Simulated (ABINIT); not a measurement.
A calculation with ABINIT 10.8.3 (patched build) of EuO (ASE script, structure typed inline):

File run.py:

```python
import json, os
import numpy as np
from ase.units import GPa
from ase.calculators.abinit import Abinit, AbinitProfile
from ase import Atoms

atoms = Atoms(['Eu', 'O'],
              cell=[[0.0, 2.57195, 2.57195], [2.57195, 0.0, 2.57195], [2.57195, 2.57195, 0.0]],
              scaled_positions=[[0.0, 0.0, 0.0], [0.5, 0.5, 0.5]],
              pbc=True)
atoms.set_initial_magnetic_moments([7.0, 0.0])

profile = AbinitProfile(command='abinit', pp_paths=[os.path.abspath('pseudos')])
params = dict(
    pps='pawxml', xc='PBE',
    ecut=625.8619,
    pawecutdg=1224.5124,
    kptopt=1,
    ngkpt=[9, 9, 9],
    nshiftk=1,
    shiftk=[0.0, 0.0, 0.0],
    ixc=11,
    nband=21,
    occopt=3,
    tsmear=0.05,
    nstep=100,
    tolvrs=1e-09,
    prtwf=0,
    prtden=0,
)

atoms.calc = Abinit(profile=profile, directory='run', **params)
energy = atoms.get_potential_energy()
forces = atoms.get_forces()
stress = atoms.get_stress()
print(f'energy {energy:.6f} eV')
print('forces (eV/A)')
print(np.round(forces, 5))
print('stress (GPa, Voigt, tension positive)', np.round(stress / GPa, 4))
json.dump(dict(energy=energy, forces=forces.tolist(), stress=stress.tolist(), cell=atoms.cell.tolist(), frac=atoms.get_scaled_positions(wrap=False).tolist()), open('results.json', 'w'))
```

Potentials or basis: JTH PAW PBE v2.0.

Launch:

```bash
$ python run.py
```

Question: Write the same calculation in another form: native input, structure typed inline.

Answer: As run:

File run.abi:

```
# Pseudopotentials
pp_dirpath "./"
pseudos "Eu.GGA_PBE-JTH.xml, O.GGA_PBE-JTH.xml"

# Structure
acell 3.6372865717 3.6372865717 3.6372865717 Angstrom
rprim
     0.0000000000     0.7071067812     0.7071067812
     0.7071067812     0.0000000000     0.7071067812
     0.7071067812     0.7071067812     0.0000000000
ntypat 2
znucl 63 8
natom 2
typat 1 2
xred
     0.0000000000     0.0000000000     0.0000000000
     0.5000000000     0.5000000000     0.5000000000

# Plane-wave basis
ecut 23.0
pawecutdg 45.0

# k points
kptopt 1
ngkpt 9 9 9
nshiftk 1
shiftk 0.0 0.0 0.0

# Exchange and correlation
ixc 11

# Bands and occupations
nband 21
occopt 3
tsmear 0.05 eV

# Spin
nsppol 2
spinat
     0.0000000000     0.0000000000     7.0000000000
     0.0000000000     0.0000000000     0.0000000000

# SCF cycle
nstep 100
tolvrs 1.0e-9

# Output
iomode 3
prtwf 0
prteig 0
prtebands 0
enunit 2
prtden 1
prtvha 1
prtvclmb 1
prtpot 1
```

Potentials or basis: JTH PAW PBE v2.0.

Launch:

```sh
$ abinit run.abi > log 2>&1
```

Both were run:

|  | ASE script, structure typed inline | native input, structure typed inline |
| --- | --- | --- |
| Pressure | -13.7 GPa | -4.2 GPa |
| Band gap on the k mesh | none (metal or under the smearing width) | none (metal or under the smearing width) |
| Net moment | 0.22 μB per cell | -6.95 μB per cell |
| Site moments | Eu +0.24; O +0.00 μB | Eu -6.69; O +0.09 μB |
| Valence electrons inside the program's atomic spheres | Eu 14.55; O 4.47 | Eu 14.61; O 4.49 |

The two forms don't agree: their energies differ by 3284 meV/atom, so a default or the state reached differs between them.

Caveat: spin-orbit coupling is left out, which moves the levels of the heavy elements; a cell with one magnetic atom can't hold antiferromagnetic order, which such compounds often take; without U or exact exchange the f levels are misplaced, which can close gaps and shift moments and volumes.

Of two timed runs behind this (PBE single point; inputs of 2 atoms), the shorter took 2.5 min of wall time and the longer 3.2 min, on one thread of Intel Xeon 6975P-C (Granite Rapids). The hosts were shared with other jobs, which can slow a run.
